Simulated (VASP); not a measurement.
Here is a VASP 6.6.1 calculation.

File INCAR:

```
SYSTEM = AlP
ALGO = Normal ; EDIFF = 1E-7
ENCUT = 520 ; ISIF = 2
ISMEAR = 0 ; LASPH = .TRUE.
LCHARG = .TRUE. ; LELF = .TRUE.
LREAL = .FALSE. ; LVHAR = .TRUE.
LWAVE = .FALSE. ; NBANDS = 11
NELM = 100 ; PREC = Accurate
SIGMA = 0.05
```

The input KPOINTS:

```
k-points
0
G
  10 10 10
  0 0 0
```

The input POSCAR:

```
AlP
1.0
    0.0000000000      2.6694023851      2.7169489925
    2.7169489925      0.0000000000      2.7169489925
    2.7169489925      2.6694023851      0.0000000000
Al P
1 1
Direct
    0.0000000000      0.0000000000      0.0000000000
    0.7500000000      0.7500000000      0.7500000000
```

Potentials or basis: VASP PAW LDA potentials, release 64 (Al, P).

Launch:

```bash
$ cat potpaw_LDA.64/Al/POTCAR potpaw_LDA.64/P/POTCAR > POTCAR
$ mpirun -np 1 vasp_std > vasp.out
```

(1) Predict the pressure.

(2) What does it give for the band gap on the k mesh?

## Answers

(1) 1.7 GPa.

(2) 1.26 eV, indirect (least direct gap 3.34 eV).

Cost: the LDA single point behind this (2 atoms in its input) took 22 s of wall time on one MPI rank of AMD EPYC 9R14 (Zen 4). The host was shared with other jobs, which can slow a run.
